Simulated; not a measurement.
GaGeTe:

```
Te Ge Ga
1.0
     2.03608    1.17553   12.00491
    -2.03608    1.17553   12.00491
     0.00000   -2.35107   12.00491
Te Ge Ga
2 2 2
Direct
  0.88637 0.88637 0.88637
  0.11363 0.11363 0.11363
  0.67776 0.67776 0.67776
  0.32224 0.32224 0.32224
  0.74541 0.74541 0.74541
  0.25459 0.25459 0.25459
```

The cell is a database's computed one.

* Program: an electronic-structure code
* Task: single point
* Functional: PBEsol
* Potentials or basis: all-electron LAPW, scalar-relativistic
* Cutoff: 324 eV (chosen from the basis error)
* Basis error allowed: 0.001 eV/atom
* k mesh: 8 × 8 × 8
* Occupations: fermi-dirac, width 0.05 eV
* Spin: no spin polarisation

On this cell: pressure -0.6 GPa; largest force 0.027 eV/Å; band gap on the k mesh 0.22 eV, direct.

The same run follows on a disturbed copy (atoms moved at random, drawn with an rms of 0.05 Å):

```xyz
6
Lattice="2.0361 1.1755 12.0049 -2.0361 1.1755 12.0049 0.0000 -2.3511 12.0049" Properties=species:S:1:pos:R:3 pbc="T T T"
Te   -0.0115   -0.0049   31.9653
Te   -0.0035   -0.0160    4.1070
Ge   -0.0166    0.0197   24.3946
Ge   -0.0230    0.0043   11.6290
Ga   -0.0266   -0.0843   26.8470
Ga   -0.0061    0.0086    9.1906
```

Problem. What changes?

Solution. The energy moves by +3.7 meV/atom; pressure -0.4 GPa; largest force 0.365 eV/Å; band gap on the k mesh 0.09 eV, direct.

Forces in eV/Å, atoms in the order of the input:
```
Te   0.023  0.063 -0.159
Te  -0.130 -0.281 -0.029
Ge  -0.061 -0.185  0.298
Ge   0.071  0.141 -0.184
Ga   0.131  0.335 -0.059
Ga  -0.033 -0.074  0.134
```

Stress tensor (GPa, compression positive):
```
-0.09  0.13 -0.19
 0.13 -0.66 -0.35
-0.19 -0.35 -0.39
```

Caveats: spin-orbit coupling is left out, which moves the levels of the heavy elements.

A k mesh can miss the band edges.

Of two timed runs behind this (PBEsol single point; inputs of 6 atoms), the shorter took 55 s of wall time and the longer 6.9 min, on 4 threads of Intel Xeon Platinum 8375C (Ice Lake). Launch command: `dft run input.yaml --threads 4 --pin off --max-ram 12288MiB --backend cpu --events-out ev --progress --plain --runs-dir out`. The hosts were shared, and the program was a development build.
